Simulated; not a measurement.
GeSe:

```
CELL_PARAMETERS angstrom
10.79000 0.00000 0.00000
0.00000 3.82000 0.00000
0.00000 0.00000 4.38000
ATOMIC_POSITIONS crystal
Se 0.14800 0.25000 0.50300
Se 0.64800 0.25000 0.99700
Se 0.35200 0.75000 0.00300
Se 0.85200 0.75000 0.49700
Ge 0.87900 0.25000 0.10600
Ge 0.37900 0.25000 0.39400
Ge 0.62100 0.75000 0.60600
Ge 0.12100 0.75000 0.89400
```

* Program: an electronic-structure code
* Task: relaxation of cell and atoms
* Functional: PBE
* Dispersion: D3(BJ)
* Potentials or basis: built-in PAW
* Cutoff: 420 eV (not typed: the program's choice for these potentials)
* k mesh: 3 × 7 × 6
* Occupations: fermi-dirac, width 0.05 eV
* Spin: no spin polarisation

At the start: volume 22.57 Å³/atom.

Problem. How do energy, volume and symmetry change on relaxing?

Solution. It ends after 6 steps and the volume is 23.53 Å³/atom (+4.3 %); space group Pnma (No. 62, to 0.05 Å).

Step by step:
```
step  energy change (eV)  largest force (eV/Å)  volume (Å³)
   1              0.0000                0.2422       180.53
   2             -0.0688                0.1299       192.07
   3             -0.0826                0.0876       190.29
   4             -0.0890                0.0364       188.46
   5             -0.0905                0.0109       188.26
   6             -0.0914                0.0108       188.26
```

Final structure:
```xyz
8
Lattice="10.9628 0.0000 0.0000 0.0000 3.8793 0.0000 0.0000 0.0000 4.4268" Properties=species:S:1:pos:R:3 pbc="T T T"
Se    1.5971    0.9698    2.2165
Se    7.0786    0.9698    4.4237
Se    3.8843    2.9095    0.0031
Se    9.3657    2.9095    2.2103
Ge    9.6136    0.9698    0.4937
Ge    4.1321    0.9698    1.7197
Ge    6.8307    2.9095    2.7071
Ge    1.3493    2.9095    3.9332
```

Caveat: the plane-wave basis is chosen anew once the cell has moved, so the energies of steps on either side of that aren't comparable.

Run time: the PBE+D3(BJ) cell relaxation behind this (8 atoms in its input) took 1.7 min of wall time on 2 threads of Arm Neoverse V1, with a peak memory of 0.69 GiB. Command: `dft run input.yaml --threads 2 --pin off --max-ram 5120MiB --backend cpu --events-out ev --progress --plain --runs-dir out`. The host was shared, and the program was a development build.
